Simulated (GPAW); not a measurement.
Runs of GPAW 26.7.0 on TiPt3. Symmetry: Pm-3m, No. 221, cubic system. The conventional cell has a = 3.897 Å, b = 3.897 Å, c = 3.897 Å, α = 90.00°, β = 90.00°, γ = 90.00°. Around Pt (site symmetry 4/mmm) lie 8 Pt at 2.76 Å and 4 Ti at 2.76 Å. Around Ti (site symmetry m-3m) lie 12 Pt at 2.76 Å. 

| task | level | potentials or basis | spin | cell | optimizer | fmax | max steps | convergence | band path | gap on the mesh (eV) | pressure (GPa) | relaxed volume (Å³/atom) |
| --- | --- | --- | --- | --- | --- | --- | --- | --- | --- | --- | --- | --- |
| relaxation of cell and atoms | PBEsol+D4 | PAW data sets generated in the run's folder for this functional, pw | off | relaxed | BFGS | 0.02 eV/Å | 60 | density=1e-05 forces=0.0001 | - | none | 0.1 | (a) |
| relaxation of cell and atoms | PBEsol+D3 | PAW data sets generated in the run's folder for this functional, pw | off | relaxed | BFGS | 0.02 eV/Å | 60 | density=1e-05 forces=0.0001 | - | none | 0.0 | (b) |
| relaxation of cell and atoms | PBEsol | PAW data sets generated in the run's folder for this functional, pw | off | relaxed | BFGS | 0.02 eV/Å | 60 | density=1e-05 forces=0.0001 | - | none | 0.0 | 14.82 |
| band structure | PBEsol | PAW data sets generated in the run's folder for this functional, pw | SOC, no magnetisation | as given | - | - | - | - | GXMGRX,MR | - | 0.4 | - |
| relaxation of cell and atoms | PBEsol+D3(BJ) | PAW data sets generated in the run's folder for this functional, pw | off | relaxed | BFGS | 0.02 eV/Å | 60 | density=1e-05 forces=0.0001 | - | none | 0.0 | 14.37 |
| band structure | PBEsol | PAW data sets generated in the run's folder for this functional, pw | off | as given | - | - | - | - | GXMGRX,MR | - | 0.4 | - |
| relaxation of cell and atoms | PBEsol+D3(BJ)+ATM | PAW data sets generated in the run's folder for this functional, pw | off | relaxed | BFGS | 0.02 eV/Å | 60 | density=1e-05 forces=0.0001 | - | none | 0.1 | 14.50 |

Alike in all rows: k mesh 7 × 7 × 7; cutoff (eV) 600; smearing fermi-dirac 0.05 eV.

Problem. Fill in the values left out.

Solution. (a) 14.61; (b) 14.38.

Caveats: the real-space grid changes only in steps as the cell moves (some runs); pairwise dispersion overbinds metals, which lowers pressure and volume (some runs); spin-orbit coupling was added after a scalar SCF, so levels and gaps hold it while energy, forces, pressure and moments don't (some runs); this program's spin-orbit splittings come out too wide for heavy elements (some runs); spin-orbit coupling is left out, which moves the levels of the heavy elements (some runs).

A k mesh can miss the band edges, and rows without SOC leave out spin-orbit coupling on Pt.

A gap of «none» marks a metal or a gap under the smearing width.

Run times: 7 timed runs behind this (inputs of 4 atoms) took 92 s to 2.8 min of wall time each (median 2.3 min), on one thread of AMD EPYC 7R43 (Zen 3) or Intel Xeon 6975P-C (Granite Rapids). For example: PBEsol band structure (2 runs), 92 to 93 s each; PBEsol cell relaxation, 2.2 min; PBEsol+D4 cell relaxation, 2.3 min; PBEsol+D3(BJ) cell relaxation, 2.7 min; PBEsol+D3 cell relaxation, 2.8 min. Each time covers all that its run computed. The hosts were shared with other jobs.
